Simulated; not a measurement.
## Zn-67 nuclear quadrupole resonance in CaZnSiH2O5

Cell: a computed structure from the Materials Project (it need not be an observed phase), taken as it stands.

Space group Cc (No. 9); a = 5.1660, b = 16.1007, c = 5.4740 Å, β = 103.28°.

| site | Wyckoff | site symmetry | x | y | z |
| --- | --- | --- | --- | --- | --- |
| Ca | 4a | 1 | 0.1483 | 0.0718 | 0.8556 |
| Zn | 4a | 1 | 0.4918 | 0.7497 | 0.4968 |
| Si | 4a | 1 | 0.4834 | 0.8622 | 0.9766 |
| H7 | 4a | 1 | 0.8448 | 0.9171 | 0.7732 |
| H9 | 4a | 1 | 0.6758 | 0.9880 | 0.5986 |
| O11 | 4a | 1 | 0.8546 | 0.9585 | 0.6394 |
| O13 | 4a | 1 | 0.8116 | 0.1433 | 0.5431 |
| O15 | 4a | 1 | 0.3571 | 0.7934 | 0.1486 |
| O17 | 4a | 1 | 0.3662 | 0.8413 | 0.6780 |
| O19 | 4a | 1 | 0.3937 | 0.0452 | 0.5500 |

One atom of each set is listed; the run and its k-mesh use a cell of 20 atoms with edges of 8.45, 8.45, 5.47 Å.

Method: Kohn–Sham DFT, r2SCAN, plane waves and PAW, scalar-relativistic, 500 eV cutoff, Γ-centred 5×5×4 k-points, Fermi–Dirac smearing 0.02 eV.

Zn-67: I = 5/2, Q = 122.0 mb (year-2017 value). Static lattice, zero field.

Problem. Predict the zero-field Zn-67 lines of each site.

Solution. For I = 5/2 and η = 0 the lines are 3|C_Q|/20 and twice that; η pulls their ratio below 2.

| site | atoms | V_zz (10²¹ V/m²) | C_Q (MHz) | η | line frequencies (MHz) |
| --- | --- | --- | --- | --- | --- |
| Zn | 2 | -3.62 | -10.7 | 0.38 | 1.83, 3.12 |

At this cell the r2SCAN pressure is -5 GPa, so with r2SCAN the cell would shrink if it were relaxed. The entry's cell may itself be off. The largest force is 0.5 eV/Å, so the atoms aren't at the calculated equilibrium and relaxing them would move these values. With these PAW files V_zz is typically within 2 to 3 % of all-electron values, but misses above 10 % occur on Zn.

Hardware: 1 thread of Intel Xeon Platinum 8488C (Sapphire Rapids) (x86_64; 16 cores open to the job, memory cap 2.5 GiB, no GPU), a shared host with a load of 0.3 a core. Wall time 1.9 min, CPU time 1.8 min, peak memory 1.4 GiB.
